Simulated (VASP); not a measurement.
# TaAgO3 in VASP: how settings move the PBE single point

Aim: see what changed inputs do to the PBE single point of TaAgO3 (database structure).

Program: VASP 6.6.1. PAW datasets, plane waves. Spin-unpolarised throughout; all numbers are computed.

### Step 1. The system as given

The cell comes from an earlier relaxation with r2SCAN in another program.

It is cubic, Pm-3m (No. 221); a = 3.958 Å in the conventional setting, 12.40 Å³ an atom. Near Ta stand 6 O at 1.98 Å; near Ag stand 12 O at 2.80 Å; near O stand 2 Ta at 1.98 Å and 4 Ag at 2.80 Å.

The structure in full:

```xyz
5
Lattice="3.9577 0.0000 0.0000 0.0000 3.9577 0.0000 0.0000 0.0000 3.9577" Properties=species:S:1:pos:R:3 pbc="T T T"
Ta    0.0000    0.0000    0.0000
Ag    1.9788    1.9788    1.9788
O     0.0000    0.0000    1.9788
O     0.0000    1.9788    0.0000
O     1.9788    0.0000    0.0000
```

### Step 2. The reference run

Input file INCAR:

```
ENCUT = 520.000000
SIGMA = 0.020000
EDIFF = 1.00e-07
GGA = PE
PREC = Accurate
IBRION = -1
ISIF = 2
ISMEAR = -1
NBANDS = 28
NELM = 120
NSW = 0
LASPH = .TRUE.
LCHARG = .FALSE.
LWAVE = .FALSE.
LREAL = .FALSE.
```

Input file KPOINTS:

```
KPOINTS created by Atomic Simulation Environment
0
Gamma
6 6 6
0 0 0
```

Input file POSCAR:

```
Ta Ag O
 1.0000000000000000
     3.9576878906152135   -0.0000000000000000    0.0000000000000000
     0.0000000000000000    3.9576878906152135    0.0000000000000000
     0.0000000000000000    0.0000000000000000    3.9576878906152135
 Ta  Ag  O
   1   1   3
Cartesian
 -0.0000000000000000 -0.0000000000000000 -0.0000000000000000
  1.9788439453076068  1.9788439453076068  1.9788439453076068
  0.0000000000000000  0.0000000000000000  1.9788439453076068
 -0.0000000000000000  1.9788439453076068 -0.0000000000000000
  1.9788439453076068 -0.0000000000000000  0.0000000000000000
```

A file KPOINTS_OPT adds named points for the levels; it doesn't enter the self-consistent loop.

Potentials: the recommended PBE PAW datasets, 40 valence electrons.

The run is started by

```sh
$ mpirun -np 1 vasp_std
```

The closing lines of the self-consistent loop in OSZICAR:

```text
DAV:  14    -0.392560759489E+02    0.20205E-06   -0.74823E-07  1256   0.718E-03    0.234E-03
DAV:  15    -0.392560757736E+02    0.17529E-06   -0.15447E-07   844   0.245E-03    0.812E-04
DAV:  16    -0.392560757746E+02   -0.97316E-09   -0.15695E-08   608   0.105E-03
   1 F= -.39256076E+02 E0= -.39256076E+02  d E =-.198285E-11
```

It took 37 s on 1 MPI rank of Intel Xeon Platinum 8488C, shared host; peak memory 0.21 GiB.

Values of the reference: energy (σ→0) -39.2561 eV, pressure 6.27 GPa, gap on the mesh 1.75 eV.

### Step 3. Altered input 1

Changes to INCAR since step 2:

```diff
@@ -8,3 +8,2 @@
 ISMEAR = -1
-NBANDS = 28
 NELM = 120
@@ -15 +14,2 @@
 LREAL = .FALSE.
+NBANDS = 60
```

KPOINTS is that of step 2.

POSCAR is that of step 2.

The run is started by

```sh
$ mpirun -np 1 vasp_std
```

Printed to the terminal (iteration lines stand in OSZICAR):

```text
POSCAR found type information on POSCAR TaAgO
 POSCAR found :  3 types and       5 ions
 LDA part: xc-table for (Slater+PW92), standard interpolation
 POSCAR, INCAR and KPOINTS ok, starting setup
 FFT: planning ... GRIDC
 FFT: planning ... GRID_SOFT
 FFT: planning ... GRID
 WAVECAR not read
 entering main loop
```

OSZICAR:

```text
N       E                     dE             d eps       ncg     rms          rms(c)
DAV:   1     0.326952271217E+03    0.32695E+03   -0.17858E+04  2400   0.672E+02
DAV:   2    -0.250700055441E+02   -0.35202E+03   -0.32034E+03  2616   0.228E+02
DAV:   3    -0.474612217185E+02   -0.22391E+02   -0.22028E+02  2792   0.573E+01
DAV:   4    -0.475947677346E+02   -0.13355E+00   -0.13348E+00  2764   0.427E+00
DAV:   5    -0.475953556752E+02   -0.58794E-03   -0.58791E-03  2808   0.283E-01    0.351E+01
DAV:   6    -0.395168623415E+02    0.80785E+01   -0.71915E+00  2672   0.198E+01    0.123E+01
DAV:   7    -0.393365302492E+02    0.18033E+00   -0.13108E+00  2624   0.517E+00    0.995E+00
DAV:   8    -0.392940854654E+02    0.42445E-01   -0.34849E-01  2684   0.293E+00    0.488E+00
DAV:   9    -0.392573914792E+02    0.36694E-01   -0.32331E-02  2696   0.100E+00    0.397E-01
DAV:  10    -0.392562777856E+02    0.11137E-02   -0.34583E-03  2780   0.286E-01    0.424E-01
DAV:  11    -0.392560566599E+02    0.22113E-03   -0.39965E-04  2836   0.102E-01    0.473E-02
DAV:  12    -0.392560749942E+02   -0.18334E-04   -0.42720E-05  2604   0.331E-02    0.292E-02
DAV:  13    -0.392560757315E+02   -0.73725E-06   -0.25261E-06  2752   0.779E-03    0.298E-03
DAV:  14    -0.392560758167E+02   -0.85267E-07   -0.21066E-07  2804   0.228E-03
   1 F= -.39256076E+02 E0= -.39256076E+02  d E =-.315548E-13
```

From OUTCAR:

```text
k-points           NKPTS =     20   k-points in BZ     NKDIM =     20   number of bands    NBANDS=     60

   NELECT =      40.0000    total number of electrons

   dimension x,y,z NGX =    30 NGY =   30 NGZ =   30
   dimension x,y,z NGXF=    60 NGYF=   60 NGZF=   60

  energy-cutoff  :      520.00
  volume of cell :       61.99
      direct lattice vectors                 reciprocal lattice vectors
     3.957687891  0.000000000  0.000000000     0.252672780  0.000000000  0.000000000
     0.000000000  3.957687891  0.000000000     0.000000000  0.252672780  0.000000000
     0.000000000  0.000000000  3.957687891     0.000000000  0.000000000  0.252672780

 k-points in reciprocal lattice and weights: KPOINTS created by Atomic Simulation Env
   0.00000000  0.00000000  0.00000000       0.005
   0.16666667  0.00000000  0.00000000       0.028
   0.33333333  0.00000000  0.00000000       0.028
   0.50000000  0.00000000  0.00000000       0.014
   0.16666667  0.16666667  0.00000000       0.056
   0.33333333  0.16666667  0.00000000       0.111
   0.50000000  0.16666667  0.00000000       0.056
   0.33333333  0.33333333  0.00000000       0.056
[... 12 more k-points ...]

 E-fermi :   4.2042

 k-point     1 :       0.0000    0.0000    0.0000
  band No.  band energies     occupation
      1     -30.7402      2.00000
      2     -30.7402      2.00000
      3     -30.7402      2.00000
      4     -14.4544      2.00000
      5     -13.6170      2.00000
      6     -13.6170      2.00000
      7       0.5286      2.00000
      8       0.5286      2.00000
      9       0.5286      2.00000
     10       1.9588      2.00000
     11       1.9588      2.00000
     12       2.0483      2.00000
     13       2.0483      2.00000
     14       2.0483      2.00000
     15       2.2298      2.00000
     16       2.2298      2.00000
     17       2.2298      2.00000
     18       2.5572      2.00000
     19       2.5572      2.00000
     20       2.5572      2.00000
     21       5.4172      0.00000
     22       5.9120      0.00000
     23       5.9120      0.00000
     24       5.9120      0.00000
     25      10.3482      0.00000
     26      10.3482      0.00000
     27      15.8491      0.00000
     28      15.8491      0.00000
     29      15.8491      0.00000
     30      16.3978      0.00000
     31      16.4490      0.00000
     32      16.4490      0.00000
     33      17.2699      0.00000
     34      24.0912      0.00000
     35      24.0912      0.00000
     36      24.0912      0.00000
     37      24.5339      0.00000
     38      25.2459      0.00000
     39      25.2459      0.00000
     40      25.2459      0.00000
     41      26.3042      0.00000
     42      26.3042      0.00000
     43      26.3042      0.00000
     44      28.0443      0.00000
     45      31.1531      0.00000
     46      31.1531      0.00000
     47      31.1531      0.00000
     48      35.4634      0.00000
     49      35.4634      0.00000
     50      35.4634      0.00000
     51      36.5221      0.00000
     52      36.5221      0.00000
     53      39.5539      0.00000
     54      39.5539      0.00000
     55      39.5539      0.00000
     56      39.8411      0.00000
     57      40.4937      0.00000
     58      40.4937      0.00000
     59      40.4937      0.00000
     60      41.4156      0.00000

[... the tables of k-points 2 to 20 left out ...]

  Total        2.4268662      2.4268662      2.4268662     -0.0000000     -0.0000000      0.0000000
  in kB       62.7237169     62.7237169     62.7237169     -0.0000000     -0.0000000      0.0000000
  external PRESSURE =      62.7237169 kB  Pullay stress =       0.0000000 kB

 POSITION                                       TOTAL-FORCE (eV/Angst)
 -----------------------------------------------------------------------------------
      0.00000      0.00000      0.00000         0.000000      0.000000      0.000000
      1.97884      1.97884      1.97884         0.000000      0.000000      0.000000
      0.00000      0.00000      1.97884         0.000000      0.000000      0.000000
      0.00000      1.97884      0.00000         0.000000      0.000000      0.000000
      1.97884      0.00000      0.00000         0.000000      0.000000      0.000000
 -----------------------------------------------------------------------------------
    total drift:                                0.000000     -0.000000      0.000000

  FREE ENERGIE OF THE ION-ELECTRON SYSTEM (eV)
  ---------------------------------------------------
  free  energy   TOTEN  =       -39.2560758167 eV

  energy  without entropy=      -39.2560758167  energy(sigma->0) =      -39.25607582
```

It took 59 s on 1 MPI rank of Intel Xeon Platinum 8488C, shared host; peak memory 0.21 GiB.

Changed: NBANDS = 60. VASP runs to the end. Against the reference the energy moves by less than 0.1 meV/atom.

### Step 4. Altered input 2

Changes to INCAR since step 2:

```diff
@@ -9,3 +9,2 @@
 NBANDS = 28
-NELM = 120
 NSW = 0
@@ -15 +14,8 @@
 LREAL = .FALSE.
+LDAU = .TRUE.
+LDAUTYPE = 2
+LDAUL = -1 2 -1
+LDAUU = 0 3.0 0
+LDAUJ = 0 0 0
+LMAXMIX = 4
+NELM = 84
```

KPOINTS is that of step 2.

POSCAR is that of step 2.

The run is started by

```sh
$ mpirun -np 1 vasp_std
```

Printed to the terminal (iteration lines stand in OSZICAR):

```text
POSCAR found type information on POSCAR TaAgO
 POSCAR found :  3 types and       5 ions
 LDA part: xc-table for (Slater+PW92), standard interpolation
 POSCAR, INCAR and KPOINTS ok, starting setup
 FFT: planning ... GRIDC
 FFT: planning ... GRID_SOFT
 FFT: planning ... GRID
 WAVECAR not read
 entering main loop
```

OSZICAR:

```text
N       E                     dE             d eps       ncg     rms          rms(c)
DAV:   1     0.323822571618E+03    0.32382E+03   -0.21926E+04  1120   0.144E+03
DAV:   2    -0.270982132379E+02   -0.35092E+03   -0.33957E+03  1288   0.386E+02
DAV:   3    -0.465420877938E+02   -0.19444E+02   -0.19298E+02  1340   0.929E+01
DAV:   4    -0.467197301684E+02   -0.17764E+00   -0.17751E+00  1280   0.956E+00
DAV:   5    -0.467212167459E+02   -0.14866E-02   -0.14865E-02  1304   0.847E-01    0.371E+01
DAV:   6    -0.387915812794E+02    0.79296E+01   -0.31454E+01  1164   0.431E+01    0.137E+01
DAV:   7    -0.386105230794E+02    0.18106E+00   -0.18713E+00  1192   0.114E+01    0.100E+01
DAV:   8    -0.385670348976E+02    0.43488E-01   -0.41551E-01  1228   0.539E+00    0.265E+00
DAV:   9    -0.385516831200E+02    0.15352E-01   -0.29567E-02  1216   0.134E+00    0.463E-01
DAV:  10    -0.385502570169E+02    0.14261E-02   -0.10268E-02  1256   0.790E-01    0.940E-02
DAV:  11    -0.385502730915E+02   -0.16075E-04   -0.43928E-04  1232   0.178E-01    0.406E-02
DAV:  12    -0.385502753647E+02   -0.22732E-05   -0.47043E-05  1292   0.452E-02    0.331E-02
DAV:  13    -0.385502808000E+02   -0.54353E-05   -0.14916E-05  1208   0.330E-02    0.763E-03
DAV:  14    -0.385502806102E+02    0.18983E-06   -0.96761E-07  1236   0.773E-03    0.268E-03
DAV:  15    -0.385502804809E+02    0.12931E-06   -0.16860E-07   896   0.299E-03    0.140E-03
DAV:  16    -0.385502804665E+02    0.14414E-07   -0.34646E-08   600   0.159E-03
   1 F= -.38550280E+02 E0= -.38550280E+02  d E =-.209369E-12
```

Parts of OUTCAR:

```text
k-points           NKPTS =     20   k-points in BZ     NKDIM =     20   number of bands    NBANDS=     28

   NELECT =      40.0000    total number of electrons

   dimension x,y,z NGX =    30 NGY =   30 NGZ =   30
   dimension x,y,z NGXF=    60 NGYF=   60 NGZF=   60

  energy-cutoff  :      520.00
  volume of cell :       61.99
      direct lattice vectors                 reciprocal lattice vectors
     3.957687891  0.000000000  0.000000000     0.252672780  0.000000000  0.000000000
     0.000000000  3.957687891  0.000000000     0.000000000  0.252672780  0.000000000
     0.000000000  0.000000000  3.957687891     0.000000000  0.000000000  0.252672780

 k-points in reciprocal lattice and weights: KPOINTS created by Atomic Simulation Env
   0.00000000  0.00000000  0.00000000       0.005
   0.16666667  0.00000000  0.00000000       0.028
   0.33333333  0.00000000  0.00000000       0.028
   0.50000000  0.00000000  0.00000000       0.014
   0.16666667  0.16666667  0.00000000       0.056
   0.33333333  0.16666667  0.00000000       0.111
   0.50000000  0.16666667  0.00000000       0.056
   0.33333333  0.33333333  0.00000000       0.056
[... 12 more k-points ...]

 E-fermi :   3.9853

 k-point     1 :       0.0000    0.0000    0.0000
  band No.  band energies     occupation
      1     -30.7937      2.00000
      2     -30.7937      2.00000
      3     -30.7937      2.00000
      4     -14.4923      2.00000
      5     -13.6608      2.00000
      6     -13.6608      2.00000
      7       0.4969      2.00000
      8       0.4969      2.00000
      9       0.4969      2.00000
     10       0.9307      2.00000
     11       0.9307      2.00000
     12       1.0145      2.00000
     13       1.0145      2.00000
     14       1.0145      2.00000
     15       2.1931      2.00000
     16       2.1931      2.00000
     17       2.1931      2.00000
     18       2.5172      2.00000
     19       2.5172      2.00000
     20       2.5172      2.00000
     21       5.5044      0.00000
     22       5.8177      0.00000
     23       5.8177      0.00000
     24       5.8177      0.00000
     25      10.2972      0.00000
     26      10.2972      0.00000
     27      15.9210      0.00000
     28      15.9210      0.00000

[... the tables of k-points 2 to 20 left out ...]

  Total        2.2502802      2.2502802      2.2502802     -0.0000000     -0.0000000     -0.0000000
  in kB       58.1597523     58.1597523     58.1597523     -0.0000000     -0.0000000     -0.0000000
  external PRESSURE =      58.1597523 kB  Pullay stress =       0.0000000 kB

 POSITION                                       TOTAL-FORCE (eV/Angst)
 -----------------------------------------------------------------------------------
      0.00000      0.00000      0.00000         0.000000      0.000000      0.000000
      1.97884      1.97884      1.97884         0.000000      0.000000      0.000000
      0.00000      0.00000      1.97884         0.000000      0.000000      0.000000
      0.00000      1.97884      0.00000         0.000000      0.000000      0.000000
      1.97884      0.00000      0.00000         0.000000      0.000000      0.000000
 -----------------------------------------------------------------------------------
    total drift:                                0.000000     -0.000000      0.000000

  FREE ENERGIE OF THE ION-ELECTRON SYSTEM (eV)
  ---------------------------------------------------
  free  energy   TOTEN  =       -38.5502804665 eV

  energy  without entropy=      -38.5502804665  energy(sigma->0) =      -38.55028047
```

Wall time 37 s (1 MPI rank of Intel Xeon Platinum 8488C, shared host); peak memory 0.19 GiB.

Changed: LDAU = .TRUE., LDAUTYPE = 2, LDAUL = -1 2 -1, LDAUU = 0 3.0 0, LDAUJ = 0 0 0, LMAXMIX = 4, NELM = 84. VASP runs to the end. Its total energy is on another scale than the reference's; the pressure goes from 6.3 to 5.8 GPa, the gap on the mesh goes from 1.75 to 2.02 eV.

### Step 5. Altered input 3

Input file INCAR:

```
SIGMA = 0.020000
EDIFF = 1.00e-07
GGA = PE
PREC = Accurate
IBRION = -1
ISIF = 2
ISMEAR = -1
NBANDS = 28
NSW = 0
LASPH = .TRUE.
LCHARG = .FALSE.
LWAVE = .FALSE.
LREAL = .FALSE.
ENCUT = 350
NELM = 72
```

KPOINTS is that of step 2.

POSCAR is that of step 2.

The run is started by

```sh
$ mpirun -np 1 vasp_std
```

Printed to the terminal (iteration lines stand in OSZICAR):

```text
POSCAR found type information on POSCAR TaAgO
 POSCAR found :  3 types and       5 ions
 LDA part: xc-table for (Slater+PW92), standard interpolation
 POSCAR, INCAR and KPOINTS ok, starting setup
 FFT: planning ... GRIDC
 FFT: planning ... GRID_SOFT
 FFT: planning ... GRID
 WAVECAR not read
 entering main loop
```

OSZICAR:

```text
N       E                     dE             d eps       ncg     rms          rms(c)
DAV:   1     0.262838550300E+03    0.26284E+03   -0.17600E+04  1120   0.106E+03
DAV:   2    -0.316260373696E+02   -0.29446E+03   -0.28552E+03  1296   0.324E+02
DAV:   3    -0.471589540794E+02   -0.15533E+02   -0.15415E+02  1352   0.787E+01
DAV:   4    -0.472881954481E+02   -0.12924E+00   -0.12913E+00  1244   0.760E+00
DAV:   5    -0.472894261096E+02   -0.12307E-02   -0.12306E-02  1328   0.711E-01    0.349E+01
DAV:   6    -0.396681776723E+02    0.76212E+01   -0.28414E+01  1168   0.395E+01    0.136E+01
DAV:   7    -0.394727454743E+02    0.19543E+00   -0.14270E+00  1164   0.983E+00    0.950E+00
DAV:   8    -0.394068996880E+02    0.65846E-01   -0.36984E-01  1232   0.494E+00    0.234E+00
DAV:   9    -0.393940192835E+02    0.12880E-01   -0.22681E-02  1204   0.116E+00    0.413E-01
DAV:  10    -0.393926544378E+02    0.13648E-02   -0.90558E-03  1252   0.721E-01    0.558E-02
DAV:  11    -0.393926493287E+02    0.51091E-05   -0.33006E-04  1252   0.145E-01    0.381E-02
DAV:  12    -0.393926696478E+02   -0.20319E-04   -0.37738E-05  1256   0.413E-02    0.309E-02
DAV:  13    -0.393926694618E+02    0.18596E-06   -0.72014E-06  1248   0.264E-02    0.497E-03
DAV:  14    -0.393926692859E+02    0.17596E-06   -0.46355E-07  1236   0.566E-03    0.251E-03
DAV:  15    -0.393926690975E+02    0.18835E-06   -0.19842E-07   924   0.289E-03    0.500E-04
DAV:  16    -0.393926690798E+02    0.17670E-07   -0.11964E-08   616   0.833E-04
   1 F= -.39392669E+02 E0= -.39392669E+02  d E =-.254576E-11
```

From OUTCAR:

```text
k-points           NKPTS =     20   k-points in BZ     NKDIM =     20   number of bands    NBANDS=     28

   NELECT =      40.0000    total number of electrons

   dimension x,y,z NGX =    24 NGY =   24 NGZ =   24
   dimension x,y,z NGXF=    48 NGYF=   48 NGZF=   48

  energy-cutoff  :      350.00
  volume of cell :       61.99
      direct lattice vectors                 reciprocal lattice vectors
     3.957687891  0.000000000  0.000000000     0.252672780  0.000000000  0.000000000
     0.000000000  3.957687891  0.000000000     0.000000000  0.252672780  0.000000000
     0.000000000  0.000000000  3.957687891     0.000000000  0.000000000  0.252672780

 k-points in reciprocal lattice and weights: KPOINTS created by Atomic Simulation Env
   0.00000000  0.00000000  0.00000000       0.005
   0.16666667  0.00000000  0.00000000       0.028
   0.33333333  0.00000000  0.00000000       0.028
   0.50000000  0.00000000  0.00000000       0.014
   0.16666667  0.16666667  0.00000000       0.056
   0.33333333  0.16666667  0.00000000       0.111
   0.50000000  0.16666667  0.00000000       0.056
   0.33333333  0.33333333  0.00000000       0.056
[... 12 more k-points ...]

 E-fermi :   4.1127

 k-point     1 :       0.0000    0.0000    0.0000
  band No.  band energies     occupation
      1     -30.7536      2.00000
      2     -30.7536      2.00000
      3     -30.7536      2.00000
      4     -14.5038      2.00000
      5     -13.6611      2.00000
      6     -13.6611      2.00000
      7       0.5037      2.00000
      8       0.5037      2.00000
      9       0.5037      2.00000
     10       1.9650      2.00000
     11       1.9650      2.00000
     12       2.0534      2.00000
     13       2.0534      2.00000
     14       2.0534      2.00000
     15       2.2161      2.00000
     16       2.2161      2.00000
     17       2.2161      2.00000
     18       2.5091      2.00000
     19       2.5091      2.00000
     20       2.5091      2.00000
     21       5.4095      0.00000
     22       5.9082      0.00000
     23       5.9082      0.00000
     24       5.9082      0.00000
     25      10.3301      0.00000
     26      10.3301      0.00000
     27      15.8772      0.00000
     28      15.8772      0.00000

[... the tables of k-points 2 to 20 left out ...]

  Total       -3.3424982     -3.3424982     -3.3424982      0.0000000      0.0000000     -0.0000000
  in kB      -86.3887395    -86.3887395    -86.3887395      0.0000000      0.0000000     -0.0000000
  external PRESSURE =     -86.3887395 kB  Pullay stress =       0.0000000 kB

 POSITION                                       TOTAL-FORCE (eV/Angst)
 -----------------------------------------------------------------------------------
      0.00000      0.00000      0.00000         0.000000      0.000000      0.000000
      1.97884      1.97884      1.97884         0.000000      0.000000      0.000000
      0.00000      0.00000      1.97884         0.000000      0.000000      0.000000
      0.00000      1.97884      0.00000         0.000000      0.000000      0.000000
      1.97884      0.00000      0.00000         0.000000      0.000000      0.000000
 -----------------------------------------------------------------------------------
    total drift:                                0.000000      0.000000     -0.000000

  FREE ENERGIE OF THE ION-ELECTRON SYSTEM (eV)
  ---------------------------------------------------
  free  energy   TOTEN  =       -39.3926690798 eV

  energy  without entropy=      -39.3926690798  energy(sigma->0) =      -39.39266908
```

Wall time 11 s (1 MPI rank of Intel Xeon Platinum 8488C, shared host); peak memory 0.15 GiB.

Changed: ENCUT = 350, NELM = 72. The run ends normally. Against the reference the energy moves by -27.3 meV/atom; the pressure goes from 6.3 to -8.6 GPa. These settings are too coarse to quote the result as the crystal's.

### Step 6. Comparison

| run | changed | ending | energy change (meV/atom) | pressure (GPa) | gap on the mesh (eV; negative: overlap) | electronic steps | time | usable |
| --- | --- | --- | --- | --- | --- | --- | --- | --- |
| ref. | – | converged | 0 | 6.3 | 1.75 | 16 | 37 s | yes |
| 1 | NBANDS = 60 | converged | 0.0 | 6.3 | 1.75 | 14 | 59 s | yes |
| 2 | LDAU = .TRUE., LDAUTYPE = 2, LDAUL = -1 2 -1, LDAUU = 0 3.0 0, LDAUJ = 0 0 0, LMAXMIX = 4, NELM = 84 | converged | – | 5.8 | 2.02 | 16 | 37 s | yes |
| 3 | ENCUT = 350, NELM = 72 | converged | -27.3 | -8.6 | 1.74 | 16 | 11 s | no |

**Reading.** Of 3 altered inputs, 1 ended normally on a faulty or unsound input, 2 gave usable results.

Spin-orbit coupling is left out, though the cell holds Ta; it can move the gap.
